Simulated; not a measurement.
Relax this structure to zero stress and force, keeping its symmetry:

```
CELL_PARAMETERS angstrom
0.00000 3.23206 3.23206
3.23206 0.00000 3.23206
3.23206 3.23206 0.00000
ATOMIC_POSITIONS crystal
Tl 0.00000 0.00000 0.00000
Cl 0.50000 0.50000 0.50000
```

These are results of DFT PBE, scalar-relativistic, plane waves, PAW, not measurements.

Cutoff 420 eV; k points 8×8×8 on the computed 2-atom cell (Γ-centred); Gaussian smearing, width 0.02 eV; no spin polarisation.

Problem. What does it relax to?

Solution. The volume rises by 1.05 Å³/atom to 34.81 Å³/atom, and the energy falls by 2.0 meV/atom. Final structure:
```cif
data_structure
_symmetry_space_group_name_H-M 'Fm-3m'
_symmetry_Int_Tables_number 225
_cell_length_a 6.5303
_cell_length_b 6.5303
_cell_length_c 6.5303
_cell_angle_alpha 90.000
_cell_angle_beta 90.000
_cell_angle_gamma 90.000
_cell_volume 278.48
loop_
_atom_site_label
_atom_site_type_symbol
_atom_site_symmetry_multiplicity
_atom_site_Wyckoff_symbol
_atom_site_fract_x
_atom_site_fract_y
_atom_site_fract_z
_atom_site_occupancy
Tl1 Tl 4 a 0.00000 0.00000 0.00000 1
Cl1 Cl 4 b 0.50000 0.00000 0.00000 1
```

Spin–orbit coupling is left out, which can shift energies with elements as heavy as these.

This rock-salt form isn't the usual stable structure of the compound.

Cost: 1 run of about 0.2 core-minutes, on Arm Neoverse N1 (shared hosts).